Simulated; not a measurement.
## BAs: levels along high-symmetry lines

```yaml
crystal:
  lattice:
    - [0.00000, 2.38850, 2.38850]
    - [2.38850, 0.00000, 2.38850]
    - [2.38850, 2.38850, 0.00000]
  atoms:
    - { symbol: B, position: [0.00000, 0.00000, 0.00000] }
    - { symbol: As, position: [0.75000, 0.75000, 0.75000] }
```

Atom numbers follow the list: B1, As2.

The cell is COD entry 9008833, as deposited and not checked against the literature; nothing was relaxed.

These are results of an electronic-structure code, DFT, PBE, all-electron LAPW, scalar-relativistic, not measurements.

Sampling and basis: a Γ-centred 15×15×15 k mesh, Fermi–Dirac smearing of 0.03 eV, basis error target 0.25 meV/atom, no spin polarisation.

Points in fractions of the reciprocal vectors of this cell: Γ (0, 0, 0), X (-0.5, -0.5, 0), U (-0.375, -0.375, 0.25), K (-0.375, 0, 0.375), L (0, 0, 0.5), W (-0.5, -0.25, 0.25). The path joins them by straight lines in the order Γ–X–U–K–Γ–L–W–X; legs that retrace an earlier one aren't tabulated. Energies are in eV from the top of the valence band.

Is there a gap?

1.19 eV.

List the levels between -20 and 3 eV at the symmetry points.


Γ: -15.40, 0.00 (×3)
X: -11.22, -8.52, -4.07 (×2), 1.44, 1.45
U: -11.26, -8.13, -5.94, -3.48, 2.05
K: -11.26, -8.13, -5.94, -3.48, 2.05
L: -12.53, -8.78, -1.82 (×2), 2.70
W: -11.06, -8.05, -5.48, -5.19

The run behind this (2 atoms in its input) took 37 s of wall time on one thread (processor not recorded). The program was a development build.
